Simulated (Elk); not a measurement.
# SnS under changes of volume

One of the cells (24.389 Å³/atom); the others are scaled copies at fixed shape and fractional positions:

```
CELL_PARAMETERS angstrom
0.00000 2.90000 2.90000
2.90000 0.00000 2.90000
2.90000 2.90000 0.00000
ATOMIC_POSITIONS crystal
Sn 0.50000 0.50000 0.50000
S 0.00000 0.00000 0.00000
```

Measurements of this composition are mostly on another form, of space group No. 62.

* Program: Elk 11.2.3 (patched build)
* Functional: LDA
* Potentials or basis: APW+lo converged
* rgkmax: 10
* k mesh: 8 × 8 × 8
* Occupations: fermi-dirac, width 0.05 eV
* Spin: no spin polarisation

```csv
volume (Å³/atom),energy over the lowest point (meV/atom),gap on the mesh (eV)
22.926,0.00,0.73
23.413,1.21,0.70
23.901,6.32,0.68
24.389,14.89,0.66
24.877,26.62,0.59
25.365,?,?
25.852,58.23,0.42
```

**Question.** What does the run at 25.365 Å³/atom give?

**Answer.** Energy over the lowest point 41.17 meV/atom; gap on the mesh 0.50 eV.

Worked out: A Birch-Murnaghan fit of order 3 (a polynomial in V^(-2/3)) to the other rows has its minimum at 23.02 Å³/atom with B0 = V·E''(V) = 65 GPa and B' = 4.0. It gives 41.17 meV/atom at 25.365 Å³/atom, against the run's 41.17. A parabola through the other rows of the gap, of slope -4.27 eV per unit of ln V there, gives 0.51 eV, against the run's 0.50.

Energies are extrapolated to zero smearing.

Caveats: spin-orbit coupling is left out, which moves the levels of the heavy elements.

A mesh can miss the band edges.

Cost: 7 timed runs behind this (LDA equation of state; inputs of 2 atoms) took 20 to 27 s of wall time each (median 22 s), on 4 threads of Arm Neoverse V2. Launch command: `OMP_NUM_THREADS=4 elk`. The hosts were shared, so the times are rough.
